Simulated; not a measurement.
# GaN: levels of theory

Aim: for GaN, compare levels of theory; the runs are relaxing the atoms and single point.

Method: DFT PBE, scalar-relativistic, plane waves, PAW, and further levels as typed in the inputs.

**The experiment to reproduce.**

Reference works give room-temperature lattice constants of a = 3.189 Å and c = 5.185 Å [3] and a density of 6.1 g/cm³ [7]. Electron microscopy and diffraction on an epitaxial film on AlN-buffered sapphire gave spacings of 2.59 Å for (0002) and 2.76 Å for (10-10) [14], which match these constants to the precision quoted. The compiled linear expansion coefficients, probably means over a range above room temperature, are 3.17 × 10⁻⁶ /K along c and 5.59 × 10⁻⁶ /K along a [10]; the latter is high against the usual value of roughly 4 × 10⁻⁶ /K. A compiled Poisson's ratio of 0.378 for <0001>, from X-ray measurements of the relative changes of a and c [11], is unusual: the commonly accepted elastic constants give about 0.2 for uniaxial stress along c, and a strain ratio of about 0.5 for biaxial stress in the basal plane. Compiled Raman frequencies at room temperature are 145 (E2 low), 533 (A1 TO), 560 (E1 TO), 567 (E2 high) and 735 cm⁻¹ (A1 LO) [4]; an LO phonon energy of 91.2 meV [10] corresponds to the last of these. The molar specific heat is listed as 38 J/(mol K) at room temperature [5]. Calorimetry on solution-grown single crystals, n-type through oxygen donors, gave a Debye temperature of 863 ± 3 K from a fit between 300 and 1400 K, taken as independent of temperature and with a linear term for thermal expansion [6]. The compiled static dielectric constant is 9.5 perpendicular and 10.4 parallel to c [1], and the high-frequency constant is 5.35 [9].

The compiled band gap is 3.4 eV at 300 K and 3.5 eV at 0 K, and rises with pressure by 4.2 × 10⁻⁶ eV/bar [2]. Even the 0 K gap is lowered by zero-point motion, so a static-lattice gap should be larger. The A, B and C exciton transitions are listed at 3.4751 ± 0.0005, 3.4815 ± 0.001 and 3.493 ± 0.005 eV [4]. The corresponding exciton energies of 20 and 18.5 meV (A and B, photoreflectance) and 22.4 meV (C, photoluminescence) [4] are evidently binding energies; that of A is below the roughly 25 meV now usually accepted. Cyclotron resonance at 6 K gave an electron polaron mass of 0.22 m0 [4], which exceeds the bare band mass. An acoustic deformation potential of 8.54 eV for conduction electrons was deduced, without screening, from low-temperature mobilities of a two-dimensional electron gas [15]. In photoemission from a thick film on c-plane sapphire, Ga 3d and N 1s lie 17.67 and 394.96 eV below the valence-band maximum [8]. An A-plane film on R-plane sapphire, with the band edge extrapolated linearly to 2.06 ± 0.03 eV and Ga 3d at 19.70 eV [13], gives a Ga 3d separation in close agreement. For an unintentionally doped n-type epilayer on sapphire, a photoluminescence activation energy of 0.51 eV was interpreted as the capture barrier for DX-centre formation, with oxygen proposed as the donor [12]. That assignment is doubtful, since oxygen in GaN is known as a shallow donor at ambient pressure.

Sources

[1] a printed reference work, on semiconductor material properties and physical constants tables
[2] a printed reference work, on semiconductor band gaps and basic material parameters
[3] a printed reference work, on crystal structure and properties of common semiconductors
[4] a printed reference work, on lattice and electronic properties of gallium compounds
[5] a printed reference work, on thermal properties of wide bandgap nitride semiconductors
[6] "Heat capacity of $\alpha$-GaN: Isotope Effects" (2005, arXiv:cond-mat/0503522)
[7] a printed reference work, on crystal structures of III-V compound semiconductors
[8] "Valence band offset of β-Ga2O3/wurtzite GaN heterostructure measured by X-ray photoelectron spectroscopy" (2012, doi:10.1186/1556-276X-7-562)
[9] a printed reference work, on basic parameters of gallium nitride semiconductor
[10] a printed reference work, on material properties of III-nitride semiconductors and SiC
[11] a printed reference work, on physical properties of gallium and aluminum nitride
[12] "Metastability from Photoluminescence of n-type GaN" (2004, arXiv:cond-mat/0411224)
[13] "Band offsets of non-polar A-plane GaN/AlN and AlN/GaN heterostructures measured by X-ray photoemission spectroscopy" (2014, doi:10.1186/1556-276X-9-470)
[14] "Study of Edge and Screw Dislocation Density in GaN/Al2O3 Heterostructure" (2019, doi:10.3390/ma12244205)
[15] a printed reference work, on electron transport and Hall analysis of GaN

The values used for the comparison:

From “Studying electronic properties in GaN without electrical contacts using γ-γ vs e−-γ Perturbed Angular Correlations”, 2019, pmc:6823545, for a bulk crystal of GaN: band gap 3.503 ± 0.005 eV (direct).

The results are compared with them further down.

## 1. The starting structure

The structure is hexagonal, space group P6_3mc (No. 186). Conventional cell: a = 3.189 Å, b = 3.189 Å, c = 5.216 Å, α = 90.00°, β = 90.00°, γ = 120.00°. Around Ga (site symmetry 3m) lie 4 N at 1.95 to 1.97 Å. Around N (site symmetry 3m) lie 4 Ga at 1.95 to 1.97 Å.

As a file:

```cif
data_structure
_symmetry_space_group_name_H-M 'P 1'
_symmetry_Int_Tables_number 1
_cell_length_a 3.1890
_cell_length_b 3.1890
_cell_length_c 5.2161
_cell_angle_alpha 90.000
_cell_angle_beta 90.000
_cell_angle_gamma 120.000
_cell_volume 45.94
loop_
_atom_site_label
_atom_site_type_symbol
_atom_site_fract_x
_atom_site_fract_y
_atom_site_fract_z
_atom_site_occupancy
Ga1 Ga 0.33333 0.66667 0.00000 1
Ga2 Ga 0.66667 0.33333 0.50000 1
N1 N 0.33333 0.66667 0.37700 1
N2 N 0.66667 0.33333 0.87700 1
```

## 2. Relaxing the atoms: GaN, no spin

input.yaml

```yaml
crystal:
  lattice:
    - [3.189, 0.0, 0.0]
    - [-1.5945, 2.76175501, 0.0]
    - [0.0, 0.0, 5.21611]
  atoms:
    - { symbol: Ga, position: [0.3333333333, 0.6666666667, 0.0] }
    - { symbol: Ga, position: [0.6666666667, 0.3333333333, 0.5] }
    - { symbol: "N", position: [0.3333333333, 0.6666666667, 0.377] }
    - { symbol: "N", position: [0.6666666667, 0.3333333333, 0.877] }
scf:
  occupations: { method: gaussian, width: 0.05 }
output:
  forces: true
  stress: true
hamiltonian:
  xc: pbe
kpoints:
  mp_grid: { grid: [8, 8, 5] }
relax:
  f_tol: 0.003
```

Launch:

```
$ dft run input.yaml --threads 4 --pin off --max-ram 10240MiB --backend cpu --events-out ev --progress --plain --runs-dir out
```

Log, cut to the lines that bear on the results:

```text
Warning: output.stress: scf.convergence.dr2_threshold = 9e-9 eV (the default of a walk held to its f_tol) is looser than the 4e-10 eV advised for a printed stress (1e-10 eV for each atom of the cell: 4). What an SCF threshold leaves in a stress goes as its square root, and in the free [...]
Warning: RAYON_NUM_THREADS=4 ignored (pool sized by the plan → 4); use --threads N
[...]
Pseudopotentials: kind: paw
Pseudopotential: Ga, paw, valence charge 13, recommended cutoff 420 eV (normal), Ga.paw
Pseudopotential: N, paw, valence charge 5, recommended cutoff 420 eV (normal), N.paw
Functional definition: PBE
[...]
Crystal: 4 atoms, lattice volume = 45.940 Å³
Basis set: ecut = 420 eV, 917 PW (Γ), exchange–correlation on 48×48×72 points (8 copies of the dense FFT grid, shifted against one another)
Bands: 22, of which v1, the nominal top of the filled ones, is band 18 counted from 1 (17 counted from 0)
Symmetry: 12 space group operations
Space group: P63mc (ITA 186), of the structure as read, at distance tolerance 3.6e-5 Å
k-points: 30 of 320 (time reversal used)
[...]
SCF iter   1: F=—  HF=-8335.821182 eV  |F-HF|=—  |Δ(HF+E_count)|=         —  Δρ=8.43e-4  dr2=1.98e-4  ethr=1.77e-3  ⟨swp⟩=4.9  Hψ=2611  notcnv=0
[...]
relax step   1: F+E_penalty+E_count = -8335.82194739 eV  Δ(F+E_penalty+E_count) = +0.000e0 eV  max|allowed force component| = 6.005e-2 eV/Å  Δτ_max = 0.0000 Å  (6 SCF iters, dr2 threshold 2.25e-7 eV, accepted)
[...]
relax step   3: F+E_penalty+E_count = -8335.82226513 eV  Δ(F+E_penalty+E_count) = -1.567e-4 eV  max|allowed force component| = 2.728e-4 eV/Å  Δτ_max = 0.0019 Å  (4 SCF iters, dr2 threshold 1.11e-7 eV, accepted)
[...]
relax step   4: F+E_penalty+E_count = -8335.82226517 eV  Δ(F+E_penalty+E_count) = -3.571e-8 eV  max|allowed force component| = 2.674e-4 eV/Å  Δτ_max = 0.0000 Å  (2 SCF iters, accepted)
SCF converged after 2 iterations
Free energy (F): -8335.822265 eV
[...]
E sigma→0 (E₀):  -8335.822265 eV
Fermi energy:    10.547034 eV
[...]
--- Forces (eV/Å), atoms counted from 1 ---
  atom   1  Ga    -0.00000000    -0.00000000    -0.00027590
  atom   2  Ga     0.00000000     0.00000000    -0.00027590
  atom   3  N     -0.00000000    -0.00000000     0.00025895
  atom   4  N      0.00000000     0.00000000     0.00025895
[...]
--- Stress (GPa, compression-positive) ---
        4.646670       0.000000       0.000000
        0.000000       4.646670       0.000000
        0.000000       0.000000       3.507222
  P = ⅓ Tr σ = 4.2669 GPa (42.669 kbar)
--- Relaxed structure (4 steps of the walk, 4 accepted, 0 SCFs on fresh bases) ---
  F+E_penalty+E_count = -8335.82226517 eV   max|allowed force component| = 2.674e-4 eV/Å
  atoms:
    - { symbol: Ga, position: [0.33333333333333326, 0.6666666666666665, 0.00050708188289637] }
    - { symbol: Ga, position: [0.6666666666666665, 0.33333333333333326, 0.5005070818828964] }
    - { symbol: N, position: [0.33333333333333326, 0.6666666666666665, 0.37649291811710367] }
    - { symbol: N, position: [0.6666666666666665, 0.33333333333333326, 0.8764929181171037] }
```

It took 1.9 s on 4 threads of Intel Xeon Platinum 8375C at 2.90GHz (Ice Lake), shared host; peak memory 0.42 GiB.

Relaxation path:

```csv
step,E - E(step 1) (eV/cell),largest force component (eV/Å)
1,0.0000,0.0600
2,-0.0002,0.0422
3,-0.0003,0.0003
4,-0.0003,0.0003
```

Step 1 is the start.

## 3. Single point

It takes the final geometry of step 2.

input.yaml

```yaml
crystal:
  lattice:
    - [3.1889999985, 0.0, 0.0]
    - [-1.5944999992, 2.7617550113, 0.0]
    - [0.0, 0.0, 5.21611]
  atoms:
    - { symbol: Ga, position: [0.3333333333, 0.6666666667, 0.0005070819] }
    - { symbol: Ga, position: [0.6666666667, 0.3333333333, 0.5005070819] }
    - { symbol: "N", position: [0.3333333333, 0.6666666667, 0.3764929181] }
    - { symbol: "N", position: [0.6666666667, 0.3333333333, 0.8764929181] }
scf:
  occupations: { method: gaussian, width: 0.03 }
output:
  eigenstates: { kpoints: [[0, 0, 0]] }
hamiltonian:
  xc: pbe
kpoints:
  mp_grid: { grid: [8, 8, 5] }
```

Launch:

```
$ dft run input.yaml --threads 4 --pin off --max-ram 10240MiB --backend cpu --events-out ev --progress --plain --runs-dir out
```

Log, cut to the lines that bear on the results:

```text
Warning: RAYON_NUM_THREADS=4 ignored (pool sized by the plan → 4); use --threads N
[...]
[... 4 set-up lines as earlier in the session ...]
[...]
Crystal: 4 atoms, lattice volume = 45.940 Å³
Basis set: ecut = 420 eV, 917 PW (Γ)
Bands: 22, of which v1, the nominal top of the filled ones, is band 18 counted from 1 (17 counted from 0)
[... 2 set-up lines as earlier in the session ...]
k-points: 30 of 320 (time reversal used)
[...]
SCF iter   1: F=—  HF=-8335.821488 eV  |F-HF|=—  |Δ(HF+E_count)|=         —  Δρ=8.46e-4  dr2=2.01e-4  ethr=1.77e-3  ⟨swp⟩=5.2  Hψ=2675  notcnv=0
[...]
SCF iter   6: F=-8335.822255 eV  HF=-8335.822255 eV  |F-HF|=2.98e-9  |Δ(HF+E_count)|=   2.63e-7  Δρ=5.12e-6  dr2=1.02e-8  ethr=2.72e-10  ⟨swp⟩=1.0  Hψ=1980  notcnv=0
[...]
NSCF: frozen V_eff on 1 k-points
SCF converged after 6 iterations
Free energy (F): -8335.822255 eV
[...]
E sigma→0 (E₀):  -8335.822255 eV
Fermi energy:    10.546689 eV
[...]
--- Band table (eV; the first three rows and the last of 30) ---
  k-point 0: bands = ["-6.3172", "-5.4393", "-3.8706", "-3.8546", "-3.8546", "-3.7954", "-3.7954", "-3.6070", "-3.6070", "-3.5125", "-3.5125", "-2.2785", "2.5828", "8.6069", "8.6069", "9.5564", "9.6210", "9.6210", "11.4721", "13.8758", "18.7366", "19.5188"]
[...]
```

It took 0.94 s on 4 threads of Intel Xeon Platinum 8375C at 2.90GHz (Ice Lake), shared host; peak memory 0.4 GiB.

(Part 1 of 2 ends here.)
